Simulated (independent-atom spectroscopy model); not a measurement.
Simulated characterisation of NdGa

Density 6.81 g/cm³ (from a cell in the Crystallography Open Database); formula mass 214 g/mol; mass fractions Nd 67.4 %, Ga 32.6 %.

**Photon attenuation.** Calculated by the mixture rule from the Elam, Ravel and Sieber tables (narrow beam).

```tsv
hν (keV)	μ/ρ (cm²/g)	half-value layer (mm)	photo (%)	coherent (%)	incoherent (%)
5	280.2	0.00363	98.3	1.7	0.0
6.48	332.9	0.00306	98.8	1.2	0.0
13.6	105.0	0.00969	98.1	1.9	0.1
15	81.23	0.0125	97.8	2.1	0.1
20	37.63	0.0270	96.5	3.3	0.2
40	5.782	0.176	90.0	8.1	1.9
122.1	1.190	0.855	84.6	6.1	9.2
140.5	0.8418	1.21	80.5	6.7	12.8
200	0.3794	2.68	66.0	7.9	26.2
477	0.1044	9.75	23.1	5.5	71.4
```

**Electron-excited X-ray lines.** Simulated for a thin foil from relativistic binary-encounter-Bethe cross sections with tabulated yields, Coster-Kronig feeding and branching; no absorption or detector response. Only a fixed set of main lines is modelled (Kα, Kβ; from Sc Lℓ, Lη, Lα, Lβ1-4,6,15, Lγ1-3; from Gd Mα and Mβ, which are rough), and Siegbahn partners within 80 eV are merged at their weighted mean. Lines under 0.5 % are left out.

Conditions: 200 keV beam, spectrum up to 20 keV.

```csv
energy (keV),assignment,relative intensity
0.957,Ga Lℓ,5.2
0.984,Ga Lη,2.2
1.098,"Ga Lα1,2",100.0
1.125,Ga Lβ1,45.5
1.193,"Ga Lβ3,4",5.6
4.633,Nd Lℓ,4.0
5.146,Nd Lη,1.2
5.228,"Nd Lα1,2",99.5
5.722,Nd Lβ1,43.6
5.723,Nd Lβ4,6.6
5.829,Nd Lβ3,9.8
5.893,Nd Lβ6,0.91
6.090,"Nd Lβ2,15",16.4
6.604,Nd Lγ1,7.4
6.894,"Nd Lγ2,3",3.9
9.243,"Ga Kα1,2",92.1
10.263,"Ga Kβ1,3",12.9
```

**X-ray optical constants.** With n = 1 − δ + iβ, δ and β are computed by summing Henke factors over the formula unit; they are rough near edges. The attenuation length counts photoabsorption alone, and no critical angle is given where β exceeds 0.3 δ.

```
hν (eV)          δ          β  attenuation length (μm)  critical angle (°)
  91.84  2.268e-02  2.281e-02                   0.0471                   –
    231  1.044e-02  5.254e-03                   0.0813                   –
    412  3.795e-03  1.502e-03                    0.159                   –
    444  3.312e-03  1.258e-03                    0.177                   –
  929.7  6.109e-04  1.586e-04                    0.669                2.00
 4510.8  5.531e-05  5.431e-06                     4.03               0.603
 6930.3  2.246e-05  3.716e-06                     3.83               0.384
 8047.8  1.765e-05  2.479e-06                     4.95               0.340
12398.4  7.765e-06  7.386e-07                     10.8               0.226
17479.3  3.945e-06  2.065e-07                     27.3               0.161
```

The total electron density is 1.74 per Å³.
